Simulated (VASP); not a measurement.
BiClO:

```
CELL_PARAMETERS angstrom
3.88551 0.00000 0.00000
0.00000 3.88551 0.00000
0.00000 0.00000 7.34890
ATOMIC_POSITIONS crystal
Bi 0.00000 0.50000 0.67096
Bi 0.50000 0.00000 0.32904
Cl 0.50000 0.00000 0.85280
Cl 0.00000 0.50000 0.14720
O 0.50000 0.50000 0.50000
O 0.00000 0.00000 0.50000
```

* Program: VASP 6.6.1
* Task: relaxation of cell and atoms
* Functional: optB88-vdW
* Potentials or basis: VASP PAW PBE potentials, release 64 (Bi_d, Cl, O)
* Cutoff: 600 eV
* k mesh: 7 × 7 × 4
* Occupations: fermi-dirac, width 0.05 eV
* Spin: no spin polarisation

At the start: pressure 3.2 GPa; volume 18.49 Å³/atom.

Problem. Where does the relaxation end?

Solution. Over 5 steps the energy falls by 5.8 meV/atom and the volume is 19.01 Å³/atom (+2.8 %); space group P4/nmm (No. 129, to 0.05 Å).

The path:
```tsv
step	energy change (eV)	largest force (eV/Å)	pressure (GPa)	volume (Å³)
1	0.0000	0.4445	3.19	110.95
2	-0.0034	0.5163	-2.63	116.97
3	-0.0344	0.0709	0.05	113.97
4	-0.0344	0.0615	0.09	113.91
5	-0.0347	0.0171	0.08	114.05
```

Final structure:
```xyz
6
Lattice="3.9245 0.0000 0.0000 0.0000 3.9245 0.0000 0.0000 0.0000 7.4048" Properties=species:S:1:pos:R:3 pbc="T T T"
Bi    0.0000    1.9623    4.9765
Bi    1.9623    3.9245    2.4283
Cl    1.9623    0.0000    6.3171
Cl    0.0000    1.9623    1.0877
O     1.9623    1.9623    3.7024
O     0.0000    0.0000    3.7024
```

The cell as given is a measured one (18.49 Å³/atom); optB88-vdW puts the equilibrium volume +2.8 % from it, thermal expansion not counted.

Caveat: the PAW data sets were made with another functional, which shifts forces and pressure a little.

Time and hardware: the optB88-vdW cell relaxation behind this (6 atoms in its input) took 6.9 min of wall time on one MPI rank of Intel Xeon Platinum 8559C (Emerald Rapids). Launch command: `mpirun -np 1 vasp_std > vasp.out`. The host was shared with other jobs.
